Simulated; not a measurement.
**Axial (c/a) deformation path in Ga2AsP**

These are results of an electronic-structure code, DFT r2SCAN, scalar-relativistic, plane waves, PAW, not measurements. Settings: plane waves to 500 eV, k-mesh 12×12×12 (Γ-centred), Gaussian smearing 0.05 eV. No spin polarisation. Energies are free energies at this smearing, counted from the undisturbed cell; pressure is positive in compression.

Reference structure (as given, not relaxed at this level; it stands at 0.0 GPa, and it needn't be the usual structure):

```xyz
4
Lattice="1.9651 1.1346 6.4173 -1.9651 1.1346 6.4173 0.0000 -2.2691 6.4173" Properties=species:S:1:pos:R:3 pbc="T T T"
Ga    0.0000    0.0000   19.2047
Ga    0.0000    0.0000    9.6739
P     0.0000    0.0000   12.0328
As    0.0000    0.0000    2.4052
```

At fixed volume and fractional coordinates, lengths along (0.000, 0.000, 1.000) are scaled against those across it; ρ is that ratio over its starting value.

```csv
ρ,ΔE (meV/atom)
0.850,235.6
0.920,58.2
0.960,13.6
1.000,0.0
1.050,17.2
1.100,63.7
1.200,218.1
```

(1) Predict the pressure (GPa) at each point.

## Answers

(1)
| ρ | pressure (GPa) |
| --- | --- |
| 0.850 | 4.0 |
| 0.920 | 1.0 |
| 0.960 | 0.3 |
| 1.000 | 0.0 |
| 1.050 | 0.3 |
| 1.100 | 1.1 |
| 1.200 | 3.9 |

Run times: 7 of the runs behind this (r2SCAN single point; inputs of 4 atoms) needed 39 to 60 s of wall time each (median 43 s), on one thread of Intel Xeon 6975P-C (Granite Rapids). Launch command: `dft run input.yaml --threads 1 --pin off --max-ram 2560MiB --backend cpu --events-out ev --progress --plain --runs-dir out`. The hosts were shared, and the program was a development build.
